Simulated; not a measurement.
# A point defect in MoS2

Computed with DFT PBE, scalar-relativistic, plane waves, PAW. Settings: 420 eV cutoff, 2×2×2 k-mesh, shifted by half a step, Gaussian smearing of 0.01 eV, collinear spin in charge -1 alone.

Host crystal, relaxed:

```cif
data_structure
_symmetry_space_group_name_H-M 'P 1'
_symmetry_Int_Tables_number 1
_cell_length_a 7.6623
_cell_length_b 7.6623
_cell_length_c 7.6623
_cell_angle_alpha 23.993
_cell_angle_beta 23.993
_cell_angle_gamma 23.993
_cell_volume 65.35
loop_
_atom_site_label
_atom_site_type_symbol
_atom_site_fract_x
_atom_site_fract_y
_atom_site_fract_z
_atom_site_occupancy
Mo1 Mo 0.99978 0.99978 0.99978 1
S1 S 0.40313 0.40313 0.40313 1
S2 S 0.26309 0.26309 0.26309 1
```

Supercell of 39 atoms, rows in host cell vectors: -2 -1 2; -1 2 -2; 2 -2 -1. Atoms relax at the host's cell from a start displaced at random by 0.06 Å near the defect, so other minima may exist. The cell is small, so energies carry finite-size errors of tenths of an eV. The host's Kohn–Sham gap is 1.45 eV. Atoms are taken from and returned to the elements' standard states. Charged cells are corrected for image charges with the computed static dielectric tensor (mean 9.7) and aligned with the host's potential at far atoms (alignment terms reach 1.08 eV). No band-filling term is added, and the Fermi level counts from the host's valence band top.

The defect is an interstitial at (0.500, 0.531, 0.531) of the host cell.

```tsv
charge	E_f at the valence band top (eV)	over the neutral state (eV)	moment (μB)	largest move (Å)	atoms near the site
0	1.32	0.00	0.00	0.81	1 S at 1.94 Å
-1	2.98	1.66	1.00	0.72	1 S at 1.98 Å, 2 S at 3.05 Å, 1 S at 3.06 Å
-2	4.74	3.42	0.00	0.64	1 S at 2.00 Å, 3 S at 3.00 Å
```

Among the charges computed the stable one is 0 at the valence band top and stays so across the gap. In charge -1, -2 the extra carrier would gain by moving to a band edge of the host, so it isn't bound in the gap. Other sites of the defect weren't tried.

Q: Which element is it? Judge by the nearest distance in charge 0 and covalent radii.
A. Se
B. Rh
C. Sb
D. S
E. Mn

A: D. The nearest neighbour is S at 1.94 Å, and the summed covalent radii with S are 2.44 Å for Mn, 2.47 Å for Rh, 2.10 Å for S, 2.44 Å for Sb, 2.25 Å for Se, so S fits best. Bonds can miss such sums by a tenth of an ångström or more.

Timing: 6 of the runs behind this needed 3.3 s to 5.8 min of wall time each (median 2.1 min), on 1 to 10 threads of various AMD EPYC and Intel Xeon processors (where recorded). Among them: PBE single point (39 atoms), 65 s on 4 threads; PBE relaxation (3 runs, 40 atoms), 3.2 to 5.8 min each on 4 threads. Launch command of the longest: `dft run input.yaml --threads 4 --pin off --max-ram 10240MiB --backend cpu --events-out ev --progress --plain --runs-dir out`. The times give a sense of scale, and aren't a controlled comparison. Some machines were shared with other jobs. The program was a development build.
